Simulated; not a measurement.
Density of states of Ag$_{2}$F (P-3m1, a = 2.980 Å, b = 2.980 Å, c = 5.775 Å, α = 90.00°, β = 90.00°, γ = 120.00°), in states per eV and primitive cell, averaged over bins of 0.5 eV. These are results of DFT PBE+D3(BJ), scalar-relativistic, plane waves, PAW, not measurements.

Settings: cutoff 420 eV, Γ-centred mesh 18×18×8 on the computed 3-atom cell, Gaussian smearing of 0.10 eV; no spin polarisation.

The cell is relaxed at this level. The states (both spins) are summed by tetrahedra on a 27×27×12 mesh at the self-consistent density. Energies are bin centres; the table starts no lower than −8 eV and ends at 6 eV, or lower where the solved bands end.

It is a metal at this level.

```
E − E_F (eV) total Ag 4d F 2p Ag 5s F 2s
       -6.90   0.16   0.01  0.06   0.09  0.00
       -6.40   1.17   0.32  0.57   0.27  0.00
       -5.90   5.21   1.88  2.90   0.40  0.00
       -5.40   2.29   1.18  0.74   0.32  0.02
       -4.90   6.48   5.00  1.13   0.29  0.01
       -4.40   6.90   5.03  1.52   0.25  0.01
       -3.90   6.09   5.27  0.62   0.15  0.01
       -3.40   6.96   5.83  0.96   0.12  0.02
       -2.90   7.00   5.98  0.89   0.09  0.01
       -2.40   6.90   5.89  0.87   0.10  0.01
       -1.90   3.52   2.54  0.85   0.10  0.01
       -1.40   0.44   0.20  0.10   0.12  0.01
       -0.90   0.40   0.13  0.08   0.15  0.00
       -0.40   0.38   0.10  0.07   0.18  0.00
        0.10   0.36   0.08  0.05   0.20  0.00
        0.60   0.39   0.07  0.04   0.23  0.01
        1.10   0.43   0.06  0.04   0.26  0.01
        1.60   0.50   0.05  0.04   0.29  0.01
        2.10   0.53   0.05  0.04   0.32  0.01
        2.60   0.55   0.04  0.04   0.34  0.01
        3.10   0.83   0.05  0.06   0.48  0.01
        3.60   0.96   0.04  0.06   0.48  0.00
        4.10   0.81   0.02  0.04   0.31  0.00
        4.60   0.53   0.01  0.02   0.16  0.00
        5.10   0.30   0.01  0.01   0.05  0.00
        5.60   0.42   0.01  0.01   0.20  0.00
```

The columns after the total are the Löwdin projections on the occupied valence shells of the potentials. The rest of the total lies in shells that are empty in the free atom, which aren't projected, and between the atoms.

Spin polarisation was left out, and a magnetic state may lie lower.

Wall times: PBE+D3(BJ) cell relaxation, 3.1 s on 4 threads of Arm Neoverse V1; PBE+D3(BJ) single point (3 atoms), 46 s on one thread (processor not recorded). This isn't a like-for-like benchmark. Some hosts were shared, so the times are rough. The program was a development build.
